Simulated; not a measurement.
CuCl, DFT, PBEsol, all-electron LAPW, scalar-relativistic, run on 1 thread of Arm Neoverse V1 on a shared host.

The cell comes from COD entry 9008865, which wasn't checked; take it as a given geometry. The listed cell was then made from it by scaling, straining or moving an atom.

Command: `dft run input.yaml --threads 1 --pin off --max-ram 4096MiB --backend cpu --events-out ev --progress --plain --runs-dir out`

```yaml
crystal:
  lattice:
    - [3.9614535634, 0.0, 0.0]
    - [-1.9807267817, 3.4307194218, 0.0]
    - [0.0, 0.0, 6.5044833725]
  atoms:
    - { symbol: Cu, position: [0.3333333333, 0.6666666667, 0.0] }
    - { symbol: Cu, position: [0.6666666667, 0.3333333333, 0.5] }
    - { symbol: Cl, position: [0.3333333333, 0.6666666667, 0.385] }
    - { symbol: Cl, position: [0.6666666667, 0.3333333333, 0.885] }
kpoints:
  mp_grid: { grid: [12, 12, 7] }
  band_path:
    path:
      - [0.0, 0.0, 0.0]
      - [0.5, 0.0, 0.0]
      - [0.3333333333, 0.3333333333, 0.0]
      - [0.0, 0.0, 0.0]
      - [0.0, 0.0, 0.5]
      - [0.5, 0.0, 0.5]
      - [0.3333333333, 0.3333333333, 0.5]
      - [0.0, 0.0, 0.5]
      - [0.5, 0.0, 0.5]
    npoints: 5
scf:
  occupations: { method: fermi_dirac, width: 0.03 }
hamiltonian:
  xc: pbesol
  pseudopotentials: { kind: all_electron, lapw: { basis_error: 0.0005 } }
output:
  forces: true
  stress: true
  eigenvalues: true
```

(1) How large is the problem that the program sets up?

(2) About how long does it take, and how much memory does it use?

Results:

(1) 76 irreducible k-points, 1003 plane waves at Γ, 41 bands.

(2) 3.5 min of wall time for 10 SCF iterations, with a peak of 0.66 GiB. Times on shared machines scatter by tens of per cent.
